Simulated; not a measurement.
# GaBi (F-43m): reference runs

How does GaBi come out in PBE? The cell is run as given and disturbed, and energy against volume gives the equilibrium volume and stiffness.

Everything below comes from runs of the program. Logs are shortened: lines on timing, memory, paths and dates and some standing lists are left out, and cuts for length are marked.

## Step 1: The crystal as given

The structure is cubic, space group F-43m (No. 216). Conventional cell: a = 6.365 Å, b = 6.365 Å, c = 6.365 Å, α = 90.00°, β = 90.00°, γ = 90.00°. Around Bi (site symmetry -43m) lie 4 Ga at 2.76 Å. Ga (site symmetry -43m) has 4 Bi at 2.76 Å as nearest neighbours.

The cell comes from a database or a generator and needn't be the stable form of this composition.

## Step 2: Single point, PBE

input.yaml

```yaml
crystal:
  lattice:
    - [0.0, 3.18266425, 3.18266425]
    - [3.18266425, 0.0, 3.18266425]
    - [3.18266425, 3.18266425, 0.0]
  atoms:
    - { symbol: Bi, position: [0.0, 0.0, 0.0] }
    - { symbol: Ga, position: [0.75, 0.75, 0.75] }
hamiltonian:
  xc: pbe
  pseudopotentials: { kind: paw }
kpoints:
  mp_grid: { grid: [7, 7, 7] }
scf:
  occupations: { method: fermi_dirac, width: 0.05 }
output:
  forces: true
  stress: true
  eigenvalues: true
```

Potentials or basis: built-in PAW.

Command:

```bash
dft run input.yaml --threads 2 --pin off --max-ram 5120MiB --backend cpu --events-out ev --progress --plain --runs-dir out
```

What it wrote:

```text
Warning: RAYON_NUM_THREADS=2 ignored (pool sized by the plan → 2); use --threads N
Engine: dft, x86_64-unknown-linux-gnu
Pseudopotentials: kind: paw
Pseudopotential: Bi, paw, valence charge 15, recommended cutoff 420 eV (normal), Bi.paw
Pseudopotential: Ga, paw, valence charge 13, recommended cutoff 420 eV (normal), Ga.paw
Functional definition: PBE
  parameter kappa = 0.804
  parameter beta = 0.06672455060314922
  exchange = pbe_x(kappa = kappa, mu = beta*pi^2/3)
  correlation = pbe_c(beta = beta)
Crystal: 2 atoms, lattice volume = 64.477 Å³
Basis set: ecut = 420 eV, 1243 PW (Γ), exchange–correlation on 64×64×64 points (8 copies of the dense FFT grid, shifted against one another)
Bands: 18, of which v1, the nominal top of the filled ones, is band 14 counted from 1 (13 counted from 0)
Symmetry: 24 space group operations
Space group: F-43m (ITA 216), of the structure as read, at distance tolerance 4.0e-5 Å
k-points: 20 of 343 (time reversal used)
Non-local potential: Bi, projectors of the file, l = 0: 2, l = 1: 2, l = 2: 2, l = 3: 2
Non-local potential: Ga, projectors of the file, l = 0: 2, l = 1: 2, l = 2: 3, l = 3: 1
PAW form: soft (Blöchl's): semilocal exchange-correlation on the pseudo side does not see the compensation charge
PAW one-centre angular grid: Bi, 590 points (default); XC on 64 Gauss nodes
PAW one-centre angular grid: Ga, 590 points (default); XC on 64 Gauss nodes
Initial density: superposition of atomic densities (neutral atoms: chi_scale 0, normalization atom), corrected by the library's trained network
Initial wavefunctions: pseudopotential atomic-orbital guess
Functional: x = pbe(κ = 0.804, μ = 0.2195149727645171), c = pbe(β = 0.06672455060314922)
SCF iter   1: F=—  HF=-16179.530816 eV  |F-HF|=—  |Δ(HF+E_count)|=         —  Δρ=1.31e-3  dr2=2.18e-3  ethr=1.77e-3  ⟨swp⟩=5.8  Hψ=1851  notcnv=0
preconditioner: auto → none  [insulator: Δε(μ)=0.218 eV  Ē_g=18.638 eV  σ=0.050 eV  W_gap=0.69  n_scr=14 (ndim 8)  ℏωp=24.5 eV  f_vac=0.110  D(μ)=0.59/eV (n_scr^D=0)  ε∞_Penn≈2.7]
SCF iter   2: F=—  HF=-16179.530392 eV  |F-HF|=—  |Δ(HF+E_count)|=   4.25e-4  Δρ=5.64e-4  dr2=3.37e-4  ethr=7.78e-6  ⟨swp⟩=2.1  Hψ=715  notcnv=0
SCF iter   3: F=—  HF=-16179.530649 eV  |F-HF|=—  |Δ(HF+E_count)|=   2.57e-4  Δρ=2.28e-4  dr2=4.77e-5  ethr=1.20e-6  ⟨swp⟩=2.0  Hψ=539  notcnv=0
SCF iter   4: F=—  HF=-16179.530640 eV  |F-HF|=—  |Δ(HF+E_count)|=   9.27e-6  Δρ=7.98e-5  dr2=3.28e-6  ethr=1.70e-7  ⟨swp⟩=2.0  Hψ=539  notcnv=0
SCF iter   5: F=—  HF=-16179.530645 eV  |F-HF|=—  |Δ(HF+E_count)|=   5.75e-6  Δρ=2.06e-5  dr2=1.93e-7  ethr=1.17e-8  ⟨swp⟩=2.0  Hψ=541  notcnv=0
SCF iter   6: F=-16179.530646 eV  HF=-16179.530646 eV  |F-HF|=1.73e-8  |Δ(HF+E_count)|=   5.90e-7  Δρ=3.70e-6  dr2=6.09e-9  ethr=3.57e-10  ⟨swp⟩=6.8  Hψ=1752  notcnv=0
SCF 1 converged in 6 iterations: F = -16179.530646 eV  dr2 = 6.09e-9
SCF converged after 6 iterations
Free energy (F): -16179.530646 eV
Harris-Foulkes:  -16179.530646 eV  (|F-HF|=1.73e-8)
Internal energy: -16179.525811 eV  (E = F + TS)
E sigma→0 (E₀):  -16179.528229 eV
Entropy (-TS):   -0.004835 eV (-2.417 meV/atom)
Fermi energy:    7.366902 eV
--- Per-component energies (eV) ---
  E_band       = -206.668579
  E_kinetic    = 418.188747
  E_local      = -3913.639378  (includes V_loc(G=0)·N_el)
  E_nonlocal   = 981.850454
  E_hartree    = 1601.393323
  E_xc         = -219.411952
  E_vxc        = -201.009514  (∫ρ·V_xc dr)
  E_paw        = -12650.889970  (= ΣΔE_a)
  E_vpaw       = -694.844997  (= ΣTr[D̂ρ^β])
  E_aug_tail   = -0.000561  (compensation charges beyond the density's cutoff)
  E_ewald      = -2397.016475
  E_smearing   = -0.004835  (= −TS)
  E_closure    = -0.000000  (closes the sum)
  Σ components = -16179.530646   (vs F -16179.530646, Δ=0.00e0)
--- Forces (eV/Å), atoms counted from 1 ---
  atom   1  Bi    -0.00000000     0.00000000     0.00000000
  atom   2  Ga     0.00000000     0.00000000     0.00000000
  max |Σ_I F_I| component: 3.70e-17 eV/Å
--- Stress (GPa, compression-positive) ---
        1.678449      -0.000000      -0.000000
       -0.000000       1.678449       0.000000
       -0.000000       0.000000       1.678449
  P = ⅓ Tr σ = 1.6784 GPa (16.784 kbar)
--- Band table (eV; the first three rows and the last of 20) ---
  k-point 0: bands = ["-15.0857", "-15.0857", "-15.0857", "-15.0510", "-15.0510", "-7.5056", "-7.5056", "-7.5056", "-7.4689", "-7.4689", "-4.6370", "5.7324", "7.6195", "7.6195", "7.6195", "10.2922", "10.2922", "10.2922"]
  k-point 1: bands = ["-15.0856", "-15.0844", "-15.0844", "-15.0507", "-15.0507", "-7.5133", "-7.5038", "-7.5038", "-7.4693", "-7.4693", "-4.4700", "4.4751", "7.3199", "7.3199", "7.8587", "10.6900", "10.6900", "10.8195"]
  k-point 2: bands = ["-15.0853", "-15.0817", "-15.0817", "-15.0497", "-15.0497", "-7.5298", "-7.4998", "-7.4998", "-7.4701", "-7.4701", "-4.0297", "2.6855", "6.8388", "6.8388", "7.5404", "11.2033", "11.2033", "12.6263"]
  k-point 19: bands = ["-15.0859", "-15.0794", "-15.0723", "-15.0521", "-15.0460", "-7.5578", "-7.4901", "-7.4889", "-7.4729", "-7.4718", "-3.0440", "1.1152", "4.2838", "5.1397", "9.8843", "11.5883", "12.3451", "12.6281"]
```

Wall time 2.2 s (2 threads of Intel Xeon at 2.70GHz, shared host); peak memory 0.37 GiB.

Results:

```yaml
Free_energy: -16179.5306 eV
Pressure: 1.7 GPa
Band_gap_on_the_k_mesh: none (metal or under the smearing width)
```

Levels at points of the mesh, in eV from the Fermi level:
```
           k point  band 10  band 11  band 12  band 13  band 14  band 15  band 16  band 17  band 18
(0.00, 0.00, 0.00)   -14.84   -12.00    -1.63     0.25     0.25     0.25     2.93     2.93     2.93
```

Caveat: spin-orbit coupling is left out, which moves the levels of the heavy elements.

## Step 3: Single point, PBE (atoms moved at random, drawn with an rms of 0.05 Å)

Changes to input.yaml since step 2:

```diff
@@ -6,4 +6,4 @@
   atoms:
-    - { symbol: Bi, position: [0.0, 0.0, 0.0] }
-    - { symbol: Ga, position: [0.75, 0.75, 0.75] }
+    - { symbol: Bi, position: [-0.008028, -0.000974, 0.008897] }
+    - { symbol: Ga, position: [0.746691, 0.743769, 0.762538] }
 hamiltonian:
```

Potentials or basis: built-in PAW.

Command:

```bash
dft run input.yaml --threads 2 --pin off --max-ram 5120MiB --backend cpu --events-out ev --progress --plain --runs-dir out
```

What it wrote:

```text
Warning: RAYON_NUM_THREADS=2 ignored (pool sized by the plan → 2); use --threads N
Engine: dft, x86_64-unknown-linux-gnu
Pseudopotentials: kind: paw
Pseudopotential: Bi, paw, valence charge 15, recommended cutoff 420 eV (normal), Bi.paw
Pseudopotential: Ga, paw, valence charge 13, recommended cutoff 420 eV (normal), Ga.paw
Functional definition: PBE
  parameter kappa = 0.804
  parameter beta = 0.06672455060314922
  exchange = pbe_x(kappa = kappa, mu = beta*pi^2/3)
  correlation = pbe_c(beta = beta)
Crystal: 2 atoms, lattice volume = 64.477 Å³
Basis set: ecut = 420 eV, 1243 PW (Γ), exchange–correlation on 64×64×64 points (8 copies of the dense FFT grid, shifted against one another)
Bands: 18, of which v1, the nominal top of the filled ones, is band 14 counted from 1 (13 counted from 0)
Symmetry: 1 space group operations
[... 37 lines left out ...]
  E_vpaw       = -694.832456  (= ΣTr[D̂ρ^β])
  E_aug_tail   = -0.000560  (compensation charges beyond the density's cutoff)
  E_ewald      = -2396.949113
  E_smearing   = -0.004539  (= −TS)
  E_closure    = -0.000000  (closes the sum)
  Σ components = -16179.528720   (vs F -16179.528720, Δ=0.00e0)
--- Forces (eV/Å), atoms counted from 1 ---
  atom   1  Bi    -0.02802230     0.14050394    -0.01162379
  atom   2  Ga     0.02802213    -0.14050466     0.01162365
  max |Σ_I F_I| component: 7.25e-7 eV/Å
--- Stress (GPa, compression-positive) ---
        1.688439      -0.035981       0.476785
       -0.035981       1.698489      -0.094464
        0.476785      -0.094464       1.688039
  P = ⅓ Tr σ = 1.6917 GPa (16.917 kbar)
--- Band table (eV; the first three rows and the last of 172) ---
  k-point 0: bands = ["-15.0885", "-15.0864", "-15.0837", "-15.0517", "-15.0512", "-7.5068", "-7.5062", "-7.5056", "-7.4694", "-7.4694", "-4.6374", "5.7325", "7.5459", "7.6224", "7.6896", "10.2306", "10.2898", "10.3577"]
  k-point 1: bands = ["-15.0872", "-15.0857", "-15.0830", "-15.0514", "-15.0508", "-7.5138", "-7.5049", "-7.5042", "-7.4699", "-7.4699", "-4.4714", "4.4966", "7.2574", "7.3533", "7.8502", "10.6440", "10.7482", "10.8237"]
  k-point 2: bands = ["-15.0854", "-15.0841", "-15.0810", "-15.0504", "-15.0496", "-7.5304", "-7.5009", "-7.5004", "-7.4707", "-7.4706", "-4.0342", "2.7172", "6.7850", "6.8788", "7.5111", "11.1333", "11.2651", "12.6328"]
  k-point 171: bands = ["-15.0845", "-15.0815", "-15.0786", "-15.0496", "-15.0481", "-7.5484", "-7.4957", "-7.4953", "-7.4717", "-7.4714", "-3.4048", "1.3710", "5.1249", "6.2900", "8.5433", "11.1070", "11.8268", "14.0165"]
```

Wall time 14 s (2 threads of Intel Xeon at 2.70GHz, shared host); peak memory 0.53 GiB.

What came out:

```
Free energy            : -16179.5287 eV
Pressure               : 1.7 GPa
Largest force          : 0.144 eV/Å
Band gap on the k mesh : none (metal or under the smearing width)
```

Forces in eV/Å, atoms in the order of the input:
```
Bi  -0.028  0.141 -0.012
Ga   0.028 -0.141  0.012
```

Caveat: spin-orbit coupling is left out, which moves the levels of the heavy elements.

## Step 4: Single point, PBE, 30.30 Å³/atom (volume scaled by 0.94)

input.yaml

```yaml
crystal:
  lattice:
    - [0.0, 3.117693688, 3.117693688]
    - [3.117693688, 0.0, 3.117693688]
    - [3.117693688, 3.117693688, 0.0]
  atoms:
    - { symbol: Bi, position: [0.0, 0.0, 0.0] }
    - { symbol: Ga, position: [0.75, 0.75, 0.75] }
hamiltonian:
  xc: pbe
  pseudopotentials: { kind: paw }
kpoints:
  mp_grid: { grid: [7, 7, 7] }
scf:
  occupations: { method: fermi_dirac, width: 0.05 }
output:
  forces: true
  stress: true
  eigenvalues: true
```

Command:

```bash
dft run input.yaml --threads 2 --pin off --max-ram 5120MiB --backend cpu --events-out ev --progress --plain --runs-dir out
```

Run time: 1.9 s. Hardware: 2 threads of Intel Xeon at 2.70GHz, shared host; peak memory 0.36 GiB.

Results (log left out):

```yaml
Free_energy: -16179.4554 eV
Pressure: 4.7 GPa
Band_gap_on_the_k_mesh: none (metal or under the smearing width)
```

Caveat: spin-orbit coupling is left out, which moves the levels of the heavy elements.

## Step 5: Single point, PBE, 30.95 Å³/atom (volume scaled by 0.96)

Changes to input.yaml since step 4:

```diff
@@ -2,5 +2,5 @@
   lattice:
-    - [0.0, 3.117693688, 3.117693688]
-    - [3.117693688, 0.0, 3.117693688]
-    - [3.117693688, 3.117693688, 0.0]
+    - [0.0, 3.1396500008, 3.1396500008]
+    - [3.1396500008, 0.0, 3.1396500008]
+    - [3.1396500008, 3.1396500008, 0.0]
   atoms:
```

Command:

```bash
dft run input.yaml --threads 2 --pin off --max-ram 5120MiB --backend cpu --events-out ev --progress --plain --runs-dir out
```

Run time: 1.8 s. Hardware: 2 threads of Intel Xeon at 2.70GHz, shared host; peak memory 0.36 GiB.

Results (log left out):

```yaml
Free_energy: -16179.4887 eV
Pressure: 3.6 GPa
Band_gap_on_the_k_mesh: none (metal or under the smearing width)
```

Caveat: spin-orbit coupling is left out, which moves the levels of the heavy elements.

## Step 6: Single point, PBE, 31.59 Å³/atom (volume scaled by 0.98)

Changes to input.yaml since step 5:

```diff
@@ -2,5 +2,5 @@
   lattice:
-    - [0.0, 3.1396500008, 3.1396500008]
-    - [3.1396500008, 0.0, 3.1396500008]
-    - [3.1396500008, 3.1396500008, 0.0]
+    - [0.0, 3.1613034436, 3.1613034436]
+    - [3.1613034436, 0.0, 3.1613034436]
+    - [3.1613034436, 3.1613034436, 0.0]
   atoms:
```

Potentials or basis: built-in PAW.

Command:

```bash
dft run input.yaml --threads 2 --pin off --max-ram 5120MiB --backend cpu --events-out ev --progress --plain --runs-dir out
```

Wall time 2 s (2 threads of Intel Xeon at 2.70GHz, shared host); peak memory 0.36 GiB.

Results (log left out):

| Property | Result |
| --- | --- |
| Free energy | -16179.5136 eV |
| Pressure | 2.6 GPa |
| Band gap on the k mesh | none (metal or under the smearing width) |

Caveat: spin-orbit coupling is left out, which moves the levels of the heavy elements.

## Step 7: Single point, PBE, 32.24 Å³/atom

Changes to input.yaml since step 6:

```diff
@@ -2,5 +2,5 @@
   lattice:
-    - [0.0, 3.1613034436, 3.1613034436]
-    - [3.1613034436, 0.0, 3.1613034436]
-    - [3.1613034436, 3.1613034436, 0.0]
+    - [0.0, 3.18266425, 3.18266425]
+    - [3.18266425, 0.0, 3.18266425]
+    - [3.18266425, 3.18266425, 0.0]
   atoms:
```

Command:

```bash
dft run input.yaml --threads 2 --pin off --max-ram 5120MiB --backend cpu --events-out ev --progress --plain --runs-dir out
```

Wall time 2.4 s (2 threads of Intel Xeon at 2.70GHz, shared host); peak memory 0.36 GiB.

It converged, with:

- Free energy: -16179.5306 eV
- Pressure: 1.7 GPa
- Band gap on the k mesh: none (metal or under the smearing width)

Caveat: spin-orbit coupling is left out, which moves the levels of the heavy elements.

## Step 8: Single point, PBE, 32.88 Å³/atom (volume scaled by 1.02)

Changes to input.yaml since step 7:

```diff
@@ -2,5 +2,5 @@
   lattice:
-    - [0.0, 3.18266425, 3.18266425]
-    - [3.18266425, 0.0, 3.18266425]
-    - [3.18266425, 3.18266425, 0.0]
+    - [0.0, 3.203742111, 3.203742111]
+    - [3.203742111, 0.0, 3.203742111]
+    - [3.203742111, 3.203742111, 0.0]
   atoms:
```

Command:

```bash
dft run input.yaml --threads 2 --pin off --max-ram 5120MiB --backend cpu --events-out ev --progress --plain --runs-dir out
```

It took 2.1 s on 2 threads of Intel Xeon at 2.70GHz, shared host; peak memory 0.37 GiB.

It converged, with:

* Free energy: -16179.5408 eV
* Pressure: 0.9 GPa
* Band gap on the k mesh: none (metal or under the smearing width)

Caveat: spin-orbit coupling is left out, which moves the levels of the heavy elements.

## Step 9: Single point, PBE, 33.53 Å³/atom (volume scaled by 1.04)

Changes to input.yaml since step 8:

```diff
@@ -2,5 +2,5 @@
   lattice:
-    - [0.0, 3.203742111, 3.203742111]
-    - [3.203742111, 0.0, 3.203742111]
-    - [3.203742111, 3.203742111, 0.0]
+    - [0.0, 3.2245462141, 3.2245462141]
+    - [3.2245462141, 0.0, 3.2245462141]
+    - [3.2245462141, 3.2245462141, 0.0]
   atoms:
```

Potentials or basis: built-in PAW.

Command:

```bash
dft run input.yaml --threads 2 --pin off --max-ram 5120MiB --backend cpu --events-out ev --progress --plain --runs-dir out
```

Wall time 1.9 s (2 threads of Intel Xeon at 2.70GHz, shared host); peak memory 0.37 GiB.

It converged, with:

```yaml
Free_energy: -16179.5448 eV
Pressure: 0.1 GPa
Band_gap_on_the_k_mesh: none (metal or under the smearing width)
```

Caveat: spin-orbit coupling is left out, which moves the levels of the heavy elements.

## Step 10: Single point, PBE, 34.17 Å³/atom (volume scaled by 1.06)

Changes to input.yaml since step 9:

```diff
@@ -2,5 +2,5 @@
   lattice:
-    - [0.0, 3.2245462141, 3.2245462141]
-    - [3.2245462141, 0.0, 3.2245462141]
-    - [3.2245462141, 3.2245462141, 0.0]
+    - [0.0, 3.2450852788, 3.2450852788]
+    - [3.2450852788, 0.0, 3.2450852788]
+    - [3.2450852788, 3.2450852788, 0.0]
   atoms:
```

Command:

```bash
dft run input.yaml --threads 2 --pin off --max-ram 5120MiB --backend cpu --events-out ev --progress --plain --runs-dir out
```

Wall time 2.6 s (2 threads of Intel Xeon at 2.70GHz, shared host); peak memory 0.37 GiB.

It converged, with:

```yaml
Free_energy: -16179.5432 eV
Pressure: -0.5 GPa
Band_gap_on_the_k_mesh: none (metal or under the smearing width)
```

Caveat: spin-orbit coupling is left out, which moves the levels of the heavy elements.

## Step 11: Equation of state, PBE

No new run: the results of the series are fitted here.

What came out:

```
Equilibrium volume                      : 33.65 Å³/atom
Bulk modulus                            : 35 GPa
Pressure derivative of the bulk modulus : 4.5
```

Energy against volume, from the lowest point:
```tsv
volume (Å³/atom)	energy (meV/atom)
30.304	44.69
30.949	28.02
31.594	15.61
32.238	7.07
32.883	1.99
33.528	0.00
34.173	0.81
```

Caveat: spin-orbit coupling is left out, which moves the levels of the heavy elements.

## Step 12: The runs side by side

| task | cell | gap on the mesh (eV) | pressure (GPa) |
| --- | --- | --- | --- |
| single point | as given | none | 1.7 |
| single point | atoms moved at random, drawn with an rms of 0.05 Å | none | 1.7 |
| equation of state | as given | - | - |

Alike in all rows: level PBE; potentials or basis built-in PAW; no spin polarisation; k mesh 7 × 7 × 7; cutoff (eV) 420; smearing fermi-dirac 0.05 eV.

Caveats: spin-orbit coupling is left out, which moves the levels of the heavy elements.

Absolute energies hang on the potentials; compare differences alone.
